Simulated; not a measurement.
## CaCuSb: energy from the work of forces and stress

```
Ca Cu Sb
1.0
     4.45100    0.00000    0.00000
    -2.22550    3.85468    0.00000
     0.00000    0.00000    8.14600
Ca Cu Sb
2 2 2
Cartesian
  0.0000 0.0000 0.0000
  0.0000 0.0000 4.0730
  0.0000 2.5698 2.0365
  2.2255 1.2849 6.1095
  0.0000 2.5698 6.1095
  2.2255 1.2849 2.0365
```

Theory: DFT PBE, scalar-relativistic, plane waves, PAW.

Plane waves to 420 eV, a k mesh through Γ of 9×9×6 on the computed 6-atom cell and Gaussian smearing (0.10 eV); no spin polarisation.

At the start the stress (GPa, compression positive, xx yy zz yz xz xy) is 1.01 1.01 0.87 0.00 0.00 0.00 and all forces are under 0.005 eV/Å. Each variant moves atoms by u and then strains the cell by ε, so an atom ends at (r + u)(1 + ε); shears are tensor components, each standing twice in ε. The starting volume is 139.76 Å³.

Variant 1: strain (xx yy zz yz xz xy, %) 1.31 1.31 -4.69 0.00 0.00 0.00. There the stress is -0.05 -0.05 3.16 0.00 0.00 0.00 GPa.

Variant 2: strain (xx yy zz yz xz xy, %) -3.17 -3.17 -0.17 0.00 0.00 0.00. There the stress is 8.21 8.21 3.19 0.00 0.00 0.00 GPa.

Variant 3: strain (xx yy zz yz xz xy, %) -2.22 -2.22 -3.72 0.00 0.00 0.00. There the stress is 7.39 7.39 5.14 0.00 0.00 0.00 GPa.

**Question.** Estimate each change of free energy from forces and stresses by the trapezoid rule along the path (r + tu)(1 + tε), t from 0 to 1, and compare with the computed change.

**Answer.** The derivative of the energy along the path is −F·u(1 + tε) for the atoms and −V σ(1 + tε)⁻¹ : ε for the cell, with F, σ and V taken at t (σ positive in compression; 1 eV/Å³ = 160.2 GPa). Averaging t = 0 and t = 1 gives, in meV per atom:
```csv
variant,work on atoms,work on cell,sum,computed
1,0.0,12.2,12.2,12.3
2,0.0,41.7,41.7,40.2
3,0.0,41.4,41.4,40.1
```

The rule is exact for a quadratic energy surface and overshoots a term ct³ by c/2, so the difference between the last two columns measures the net anharmonic part along the path (terms of opposite sign can cancel, and the finite basis adds a little): 1 to 4 % here.

Run times: 4 timed runs behind this (PBE single point; inputs of 6 atoms) took 10 to 13 s of wall time each, on one thread (processor not recorded). The program was a development build.
